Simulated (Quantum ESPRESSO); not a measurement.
CdF2 in Quantum ESPRESSO: the effect of functional

Crystal: CdF2.

```
Cd F
1.0
     0.00000    2.69400    2.69400
     2.69400    0.00000    2.69400
     2.69400    2.69400    0.00000
Cd F
1 2
Direct
  0.00000 0.00000 0.00000
  0.75000 0.75000 0.75000
  0.25000 0.25000 0.25000
```

Alike in all runs:

| Quantity | Value |
| --- | --- |
| Program | Quantum ESPRESSO 7.5 |
| Task | dielectric tensor |
| Cutoff | 1388 eV |
| Density cutoff | 5551 eV |
| k mesh | 4 × 4 × 4, shifted |
| Occupations | fermi-dirac, width 0.05 eV |
| Spin | no spin polarisation |

Q: One run gave: dielectric constant 2.81 mean. Which functional did it use?
A. AM05
B. BLYP
C. PBEsol
D. WC
E. LDA

A: B.

```tsv
functional	potentials or basis	dielectric constant (mean)
LDA	PseudoDojo 0.4.1 SR LDA standard	2.93
PBEsol	PseudoDojo 0.4.1 SR PBEsol standard	2.89
WC	PseudoDojo 0.4.1 SR PBE standard	2.89
BLYP	PseudoDojo 0.4.1 SR PBE standard	2.81
AM05	PseudoDojo 0.4.1 SR PBE standard	2.87
```

Runs at the PBE level aren't shown here.

Time and hardware: 5 timed runs behind this (inputs of 3 atoms) took 3.9 to 4.3 min of wall time each (median 4.3 min), on one thread of Arm Neoverse V1. The hosts were shared, so the times are rough.
